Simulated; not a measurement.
## YSb under pressure: fit and missing row

YSb, Fm-3m, a = 6.117 Å. The structure is a COD entry; whether it is the stable form wasn't checked. The program: PBEsol, PAW, 420 eV, Γ-centred 12×12×12 mesh on 2 atoms, Gaussian smearing 0.10 eV; no spin polarisation. Cell and atoms are relaxed at each pressure, and no other structure is tried, so the rows at high pressure may lie past a change of phase.

| V (Å³/atom) | P (GPa) |
| --- | --- |
| 19.010 | 60.00 |
| 21.866 | 30.01 |
| 24.261 | 14.99 |
| 25.887 | 8.00 |
| 27.439 | 2.98 |
| 28.611 | 0.00 |
| ? | -3.03 |

Q: Take V0 = 28.611 Å³/atom, fit the third-order Birch–Murnaghan form to the other rows, and predict the missing volume.

A: With the Eulerian strain f = ½[(V0/V)^(2/3) − 1] and y = P/[3f(1 + 2f)^(5/2)], the form is the line y = B0 + 1.5 B0 (B0′ − 4) f. Rows (f, y): 0.15666, 64.6; 0.09815, 65.1; 0.05811, 65.3; 0.03449, 65.4; 0.01414, 65.5. Means f = 0.07231, y = 65.180; Σ(Δf)² = 0.01280, ΣΔfΔy = -0.07963; the slope is their ratio. y = 65.63 − 6.222 f GPa, so B0 = 65.6 GPa and B0′ = 4 + 2 × (-6.222)/(3 × 65.63) = 3.94. P = -3.03 GPa is met at f = -0.01673 (y = 65.73), so V = V0 (1 + 2f)^(−3/2) = 30.109 Å³/atom. The run gave 30.110 Å³/atom, so the fit is 0.001 Å³/atom too low, within the rms miss on the fitted rows (0.003 Å³/atom).

The mesh isn't the same in all rows (12×12×12, 14×14×14).

Time and hardware: 7 of the runs behind this (inputs of 2 atoms) took 11 to 23 s of wall time each (median 13 s), on one thread of Arm Neoverse V2. Among them: PBEsol cell relaxation, 16 s. Launch command: `dft run input.yaml --threads 1 --pin off --max-ram 2560MiB --backend cpu --events-out ev --progress --plain --runs-dir out`. The hosts were shared with other jobs. The program was a development build.
